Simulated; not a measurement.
**CaMg₆ZnO₈ — 17O NMR of the central transition**

Cell: a Materials Project structure (computed, not necessarily an observed phase), taken as it stands.

Space group P4/mmm (No. 123); a = 4.3925, c = 8.6304 Å.

```csv
site,Wyckoff,site symmetry,x,y,z
Ca,1a,4/mmm,0.0000,0.0000,0.0000
Mg2,1c,4/mmm,0.5000,0.5000,0.0000
Mg3,1d,4/mmm,0.5000,0.5000,0.5000
Mg4,4i,2mm.,0.0000,0.5000,0.2569
Zn,1b,4/mmm,0.0000,0.0000,0.5000
O9,2g,4mm,0.0000,0.0000,0.2627
O11,2h,4mm,0.5000,0.5000,0.2506
O13,2f,mmm.,0.0000,0.5000,0.0000
O14,2e,mmm.,0.0000,0.5000,0.5000
```

One atom of each set is listed.

Computed with an electronic-structure code: DFT, PBE, plane waves and PAW, scalar-relativistic, 420 eV cutoff, Γ-centred 5×5×3 k-points, Fermi–Dirac smearing 0.02 eV.

17O has I = 5/2 and Q = -25.58 mb (Pyykkö 2018); at 9.4 T its Larmor frequency is ν₀ = 54.3 MHz. Only the quadrupole interaction is simulated: positions count from each site's isotropic chemical shift, and J coupling is left out, as are shift anisotropy and dipolar coupling, which fast spinning averages.

Question: Give C_Q, η, the quadrupolar product P_Q = |C_Q|(1 + η²/3)^½, the second-order isotropic shift and the breadth of the pattern (fast magic-angle spinning) for each O site.

Answer: 

```json
{"site": "O9", "first shell": "1 Zn at 2.05 Å, 4 Mg at 2.20 Å, 1 Ca at 2.27 Å", "C_Q (MHz)": "-0.052", "η": "0.00", "P_Q (MHz)": "0.052", "δ_QIS (ppm)": "-0.00541", "breadth (kHz)": "0.00063"}
{"site": "O11", "first shell": "6 Mg at 2.15–2.20 Å", "C_Q (MHz)": "0.152", "η": "0.00", "P_Q (MHz)": "0.152", "δ_QIS (ppm)": "-0.0473", "breadth (kHz)": "0.00550"}
{"site": "O13", "first shell": "2 Ca at 2.20 Å, 4 Mg at 2.20–2.22 Å", "C_Q (MHz)": "3.38", "η": "0.11", "P_Q (MHz)": "3.39", "δ_QIS (ppm)": "-23.4", "breadth (kHz)": "2.81"}
{"site": "O14", "first shell": "4 Mg at 2.10–2.20 Å, 2 Zn at 2.20 Å", "C_Q (MHz)": "-1.47", "η": "0.39", "P_Q (MHz)": "1.51", "δ_QIS (ppm)": "-4.62", "breadth (kHz)": "0.579"}
```

δ_QIS = −(ν_Q²/30ν₀²)[I(I+1) − 3/4](1 + η²/3) × 10⁶ ppm with ν_Q = 3|C_Q|/[2I(2I−1)]; it falls as 1/B₀² in ppm, and the breadth as 1/B₀ in kHz.

An axis of threefold or higher order runs through O9 and O11, so V_zz lies along it and η is zero.

Run time: the run behind this (16 atoms in its input) took 18 s of wall time on one thread of Arm Neoverse V1. The command was `dft run input.yaml --threads 1 --pin off --max-ram 2560MiB --backend cpu --events-out ev --progress --plain --runs-dir out`. The host was shared, and the program was a development build.
